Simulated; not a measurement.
**Calculated ³⁵Cl nuclear quadrupole resonance for RbHg₅Cl₁₁**

Cell: a Materials Project structure (computed, not necessarily an observed phase), atoms as given.

```cif
data_RbHg5Cl11
_symmetry_space_group_name_H-M 'C2/m'
_symmetry_Int_Tables_number 12
_cell_length_a 11.7961
_cell_length_b 14.3082
_cell_length_c 6.6215
_cell_angle_alpha 90.000
_cell_angle_beta 118.512
_cell_angle_gamma 90.000
loop_
_atom_site_label
_atom_site_type_symbol
_atom_site_symmetry_multiplicity
_atom_site_Wyckoff_symbol
_atom_site_fract_x
_atom_site_fract_y
_atom_site_fract_z
Rb Rb 2 a 0.0000 0.0000 0.0000
Hg2 Hg 8 j 0.1844 0.1678 0.6848
Hg6 Hg 2 b 0.5000 0.0000 0.0000
Cl7 Cl 4 i 0.6502 0.0000 0.3883
Cl9 Cl 8 j 0.4214 0.2811 0.6980
Cl13 Cl 2 c 0.0000 0.0000 0.5000
Cl14 Cl 8 j 0.7068 0.8756 0.9287
```

One atom of each set is listed; the run and its k-mesh use a cell of 17 atoms with edges of 9.27, 9.27, 6.62 Å.

Method: Kohn–Sham DFT, PBE, plane waves and PAW, scalar-relativistic, 420 eV cutoff, Γ-centred 4×4×5 k-points, Fermi–Dirac smearing 0.02 eV.

³⁵Cl: I = 3/2, Q = -81.12 mb (year-2017 value). Static lattice, zero field.

(1) Predict the zero-field ³⁵Cl lines of each site.

(2) And for ³⁷Cl (I = 3/2, Q = -63.93 mb) on Cl7?

## Answers

(1) For I = 3/2 there is one line, ν = (|C_Q|/2)(1 + η²/3)^½.

| site | atoms | V_zz (10²¹ V/m²) | C_Q (MHz) | η | line frequencies (MHz) |
| --- | --- | --- | --- | --- | --- |
| Cl7 | 2 | 24.1 | -47.3 | 0.08 | 23.7 |
| Cl9 | 4 | 22.2 | -43.5 | 0.24 | 22.0 |
| Cl13 | 1 | -5.28 | 10.4 | 0.35 | 5.29 |
| Cl14 | 4 | 23.3 | -45.8 | 0.12 | 22.9 |

(2) C_Q scales with Q to -37.3 MHz, with lines at 18.7 MHz.

At Cl7, Cl9 and Cl14 V_zz points along its bond to Hg (within 2°) in each case.

Without spin–orbit coupling the gradients at and beside Hg can be off by some per cent, at some sites by more.

The run behind this (17 atoms in its input) took 2.3 min (wall time) on one thread of Intel Xeon Platinum 8488C (Sapphire Rapids). The command was `dft run input.yaml --threads 1 --pin off --max-ram 2560MiB --backend cpu --events-out ev --progress --plain --runs-dir out`. The host was shared, so the time is rough. The program was a development build.
